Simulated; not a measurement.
## Quadrupolar parameters in CsCdN3O6

The cell is a COD entry whose atoms were relaxed with PBE, the cell held.

```cif
data_CsCdN3O6
_symmetry_space_group_name_H-M 'R3:H'
_symmetry_Int_Tables_number 146
_cell_length_a 7.7305
_cell_length_b 7.7305
_cell_length_c 9.4170
_cell_angle_alpha 90.000
_cell_angle_beta 90.000
_cell_angle_gamma 120.000
loop_
_atom_site_label
_atom_site_type_symbol
_atom_site_symmetry_multiplicity
_atom_site_Wyckoff_symbol
_atom_site_fract_x
_atom_site_fract_y
_atom_site_fract_z
Cs Cs 3 a 0.0000 0.0000 0.5556
Cd Cd 3 a 0.0000 0.0000 0.0200
N N 9 b 0.8455 0.7223 0.1944
O6 O 9 b 0.3435 0.9027 0.5071
O9 O 9 b 0.9435 0.7149 0.2969
```

One atom of each set is listed; the run and its k-mesh use a cell of 11 atoms with edges of 5.46, 5.46, 5.46 Å.

Method: Kohn–Sham DFT, PBE, plane waves and PAW, scalar-relativistic, 420 eV cutoff, Γ-centred 4×4×4 k-points, Fermi–Dirac smearing 0.02 eV.

V_zz is the principal component of the electric field gradient with the largest magnitude, η = (V_xx − V_yy)/V_zz and C_Q = eQV_zz/h. ν_Q = 3|C_Q|/[2I(2I − 1)].

Cs-133: I = 7/2, Q = -3.430 mb; ¹⁴N: I = 1, Q = 20.44 mb; 17O: I = 5/2, Q = -25.58 mb. Q values from Pyykkö, Mol. Phys. 116, 1328 (2018).

(1) What field gradients does the calculation give at each kind of site?

Answers

(1) 

```csv
site,atoms,first shell,C_Q (MHz),η,ν_Q (MHz)
Cs,1,12 O at 3.13–3.29 Å,0.023,0.00,0.002
N,3,"2 O at 1.25–1.26 Å, angle 116°; also 2 Cd at 2.48–3.01 Å",-4.93,0.22,7.40
O6,3,"1 N at 1.26 Å; also 2 Cd at 2.46–3.33 Å, 2 Cs at 3.13–3.22 Å",10.5,0.77,1.57
O9,3,"1 N at 1.25 Å; also 2 Cd at 2.69–3.30 Å, 2 Cs at 3.17–3.29 Å",11.4,0.58,1.71
```

An axis of threefold or higher order runs through Cs, so V_zz lies along it and η is zero. At N V_zz points along the bisector of its two bonds (within 2°).

Cd has no stable isotope with a ground-state quadrupole moment in the table, so these sites are left out.

Without spin–orbit coupling (the program notes it for Cs) the gradients can shift by some per cent, and by up to a factor of two, as the program warns.

The run behind this (11 atoms in its input) took 91 s of wall time on one thread of Arm Neoverse V2. The command was `dft run input.yaml --threads 1 --pin off --max-ram 2560MiB --backend cpu --events-out ev --progress --plain --runs-dir out`. The host was shared, and the program was a development build.
